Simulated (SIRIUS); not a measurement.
# CaC2 in SIRIUS: convergence with density tol

Input of the first run (density tol 0.01); the others differ in this setting and in those tied to it:

File sirius.json:

```json
{
  "control": {
    "processing_unit": "cpu",
    "verbosity": 2,
    "num_bands_to_print": 16,
    "print_forces": true,
    "print_stress": true
  },
  "parameters": {
    "electronic_structure_method": "pseudopotential",
    "xc_functionals": ["XC_LDA_X", "XC_LDA_C_PW"],
    "gk_cutoff": 6.4,
    "pw_cutoff": 20.0,
    "ngridk": [8, 8, 8],
    "shiftk": [0, 0, 0],
    "smearing": "gaussian",
    "smearing_width": 0.0018374661,
    "num_bands": 16,
    "num_mag_dims": 0,
    "num_dft_iter": 100,
    "energy_tol": 0.01,
    "density_tol": 0.01
  },
  "iterative_solver": {
    "type": "davidson",
    "min_tolerance": 1e-10
  },
  "mixer": {
    "type": "anderson",
    "beta": 0.7,
    "max_history": 8
  },
  "settings": {
    "tol_ne": 1e-10
  },
  "unit_cell": {
    "lattice_vectors": [
      [-3.655294596113, 3.655294596113, 6.05111326891],
      [3.655294596113, -3.655294596113, 6.05111326891],
      [3.655294596113, 3.655294596113, -6.05111326891]
    ],
    "atom_coordinate_units": "lattice",
    "atom_types": ["Ca", "C"],
    "atom_files": {
      "C": "C.json",
      "Ca": "Ca.json"
    },
    "atoms": {
      "Ca": [
        [0.0, 0.0, 0.0]
      ],
      "C": [
        [0.40210728, 0.40210728, 0.0],
        [0.59789272, 0.59789272, 0.0]
      ]
    }
  }
}
```

Potentials or basis: JTH 2.0 LDA (PAW).

The run is started by

```bash
$ upf_to_json C.LDA_PW-JTH.UPF
$ upf_to_json Ca.LDA_PW-JTH.UPF
$ OMP_NUM_THREADS=1 sirius.scf --input=sirius.json --output=out.json --task=0
```

The cell comes from a database or a generator and needn't be the stable form of this composition.

Hardware: 1 thread of Intel(R) Xeon(R) 6975P-C (Granite Rapids) (shared host).

```
density tol  energy less the tightest run, at zero smearing (meV/atom)  pressure (GPa)  largest force (eV/Å)  gap on the mesh (eV)  SCF cycles  CPU time (s)  peak memory (GiB)
       0.01                                                       0.07           -5.36                 0.104                 1.175           6            18               0.43
      0.001                                                       0.00           -4.42                 0.156                 1.181           9            20               0.43
     0.0001                                                       0.00           -4.43                 0.157                 1.178          11            23               0.42
      1e-05                                                       0.00           -4.43                 0.157                 1.179          14            27               0.43
      1e-06                                                       0.00           -4.43                 0.157                 1.179          18            31               0.43
      1e-07                                                       0.00           -4.43                 0.157                 1.179          21            35               0.43
```

Against the tightest run, the energy stays within 1 meV/atom from 0.01 on; the pressure stays within 0.1 GPa from 0.001 on; the largest force stays within 0.005 eV/Å from 0.001 on; the gap on the mesh stays within 0.01 eV from 0.01 on. The tightest run that finished is the yardstick and may itself not be fully converged.
